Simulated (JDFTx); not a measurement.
Here is a JDFTx 1.7.0 (patched build) calculation.

The input TiPt.in:

```
lattice \
    6.0320057898     0.0000000000     0.0000000000 \
    0.0000000000     6.0320057898     0.0000000000 \
    0.0000000000     0.0000000000     6.0320057898
coords-type Lattice
ion Pt     0.0000000000     0.0000000000     0.0000000000 1
ion Ti     0.5000000000     0.5000000000     0.5000000000 1

ion-species pseudo/Pt.upf
ion-species pseudo/Ti.upf
elec-cutoff 42 336
elec-ex-corr gga-PBE
kpoint-folding 8 8 8
elec-smearing Fermi 0.0018374661
elec-n-bands 22
electronic-SCF nIterations 100 energyDiffThreshold 1e-09
electronic-minimize nIterations 30 energyDiffThreshold 1e-7
converge-empty-states yes
forces-output-coords Cartesian

dump-name run.$VAR
dump End Ecomponents EigStats BandEigs Kpoints Forces Stress
```

Potentials or basis: PseudoDojo-SR-PBE-0.5-standard.

The run is started by

```console
$ jdftx -c 1 -i TiPt.in -o TiPt.out
```

Question: Estimate the pressure.

Answer: -2.0 GPa.

Question: Predict the band gap on the k mesh.

Answer: None (metal or under the smearing width).

The run has no spin-orbit coupling, so splittings on Pt are missing.

Cost: the PBE single point behind this (2 atoms in its input) took 2.5 min of wall time on one thread of Arm Neoverse V1. The host was shared, so the time is rough.
